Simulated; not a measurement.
Input, command and steps of a relaxation.

```yaml
crystal:
  lattice:
    - [3.7806700655, 0.0, 0.0]
    - [-1.8903350327, 3.2741563201, 0.0]
    - [0.0, 0.0, 6.5302070112]
  atoms:
    - { symbol: Mg, position: [0.0, 0.0, 0.0] }
    - { symbol: Br, position: [0.3333333333, 0.6666666667, 0.2278467334] }
    - { symbol: Br, position: [0.6666666667, 0.3333333333, 0.7721532666] }
basis:
  ecutwfc: 420
kpoints:
  mp_grid: { grid: [6, 6, 4] }
hamiltonian:
  xc: pbesol
scf:
  occupations: { method: gaussian, width: 0.02 }
output:
  forces: true
  stress: true
  eigenvalues: true
  write_density: true
  write_potential: true
  elf: true
  volumetric_format: npy
relax:
  adjacent_minimum: "off"
  f_tol: 0.01
  max_steps: 30
  cell: { stress_tol: 0.1, fix: [volume] }
```

```bash
dft run input.yaml --threads 1 --pin off --max-ram 2560MiB --backend cpu --events-out ev --progress --plain --runs-dir out
```

Theory: DFT PBEsol, scalar-relativistic, plane waves, PAW.

The volume is held at 0.97 times that of the relaxed cell.

Of 5 frames 4 are shown, positions in Å and forces in eV/Å; the SCF threshold varies from step to step. Steps run on the plane waves of an earlier cell, with a Pulay correction in the pressure. The basis is chosen afresh for the last frame, the zero of the energies, and at times for earlier ones too; energy and pressure step there, also at an unchanged geometry.

```xyz
3
Lattice="3.7807 0.0000 0.0000 -1.8903 3.2742 0.0000 0.0000 0.0000 6.5302" Properties=species:S:1:pos:R:3:forces:R:3 pbc="T T T" step=1 free_energy_over_end_meV_per_atom=2.51 pressure_GPa=1.20
Mg    0.0000    0.0000    0.0000    0.0000    0.0000    0.0000
Br    0.0000    2.1828    1.4879    0.0000    0.0000    0.1790
Br    1.8903    1.0914    5.0423    0.0000    0.0000   -0.1790
3
Lattice="3.7901 0.0000 0.0000 -1.8951 3.2824 0.0000 0.0000 0.0000 6.4976" Properties=species:S:1:pos:R:3:forces:R:3 pbc="T T T" step=2 free_energy_over_end_meV_per_atom=1.22 pressure_GPa=-0.02
Mg    0.0000    0.0000    0.0000    0.0000    0.0000    0.0000
Br    0.0000    2.1882    1.5325    0.0000    0.0000   -0.1232
Br    1.8951    1.0941    4.9651    0.0000    0.0000    0.1232
3
Lattice="3.8001 0.0000 0.0000 -1.9000 3.2910 0.0000 0.0000 0.0000 6.4637" Properties=species:S:1:pos:R:3:forces:R:3 pbc="T T T" step=3 free_energy_over_end_meV_per_atom=0.10 pressure_GPa=0.29
Mg    0.0000    0.0000    0.0000    0.0000    0.0000    0.0000
Br    0.0000    2.1940    1.5098    0.0000    0.0000   -0.0094
Br    1.9000    1.0970    4.9540    0.0000    0.0000    0.0094
3
Lattice="3.8075 0.0000 0.0000 -1.9037 3.2974 0.0000 0.0000 0.0000 6.4386" Properties=species:S:1:pos:R:3:forces:R:3 pbc="T T T" step=5 free_energy_over_end_meV_per_atom=0.00 pressure_GPa=0.26
Mg    0.0000    0.0000    0.0000    0.0000    0.0000    0.0000
Br    0.0000    2.1983    1.5045    0.0000    0.0000    0.0042
Br    1.9037    1.0991    4.9341    0.0000    0.0000   -0.0042
```

It took 12 s on 1 thread of Arm Neoverse V1, with other jobs on the host, peak memory 0.33 GiB.

The cell holds layers, and where no dispersion correction was added their binding is poorly described.